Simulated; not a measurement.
Theory: DFT PBE, scalar-relativistic, plane waves, PAW. Settings: cutoff 420 eV, Γ-centred meshes spaced at most about 0.3 Å⁻¹, and about 0.25 Å⁻¹ or finer for metals (2π included), Gaussian smearing. No spin polarisation.

All energies are static (0 K, no zero-point motion).

Compare these two cells of TiMo, each relaxed at this level.

A.

Space group P-6m2 (No. 187). a = 2.821 Å, b = 2.821 Å, c = 4.760 Å, α = 90.00°, β = 90.00°, γ = 120.00°
```csv
atom,site,symmetry,x,y,z
Ti,1e,-6m2,0.6667,0.3333,0.0000
Mo,1b,-6m2,0.0000,0.0000,0.5000
```

B.

Space group Pm-3m (No. 221). a = 3.165 Å, b = 3.165 Å, c = 3.165 Å, α = 90.00°, β = 90.00°, γ = 90.00°
| atom | site | symmetry | x | y | z |
| --- | --- | --- | --- | --- | --- |
| Ti | 1b | m-3m | 0.5000 | 0.5000 | 0.5000 |
| Mo | 1a | m-3m | 0.0000 | 0.0000 | 0.0000 |

Question: Which would you expect to be lower, and how large is the difference?

Answer: B is lower, by 251 meV/atom. A has Ti and Mo ordered on hcp sites, space group P-6m2 (No. 187), 16.4 Å³/atom and no gap on its mesh; B has the caesium chloride type, space group Pm-3m (No. 221), 15.9 Å³/atom and no gap. Counting all near atoms (those within 1.25 times the shortest distance at each site; a plus sign parts nearer from farther groups), A has Ti 12, Mo 12 and B has Ti 8+6, Mo 8+6. The denser one is the lower, and pressure would at first widen the difference. Both come from invented guesses. Shaken at random and relaxed again, B came back. The lowest form computed isn't among them: it has Ti and Mo ordered on bcc sites, space group Cmmm (No. 65), 16.0 Å³/atom, is reached from a Materials Project cell and lies 48 meV/atom below the best shown. Checks on B: no imaginary mode at Γ (other wave vectors untested).

Cells without such a test can be saddle points. Some types were kept out of the candidates beforehand, so the set may lack a known form.
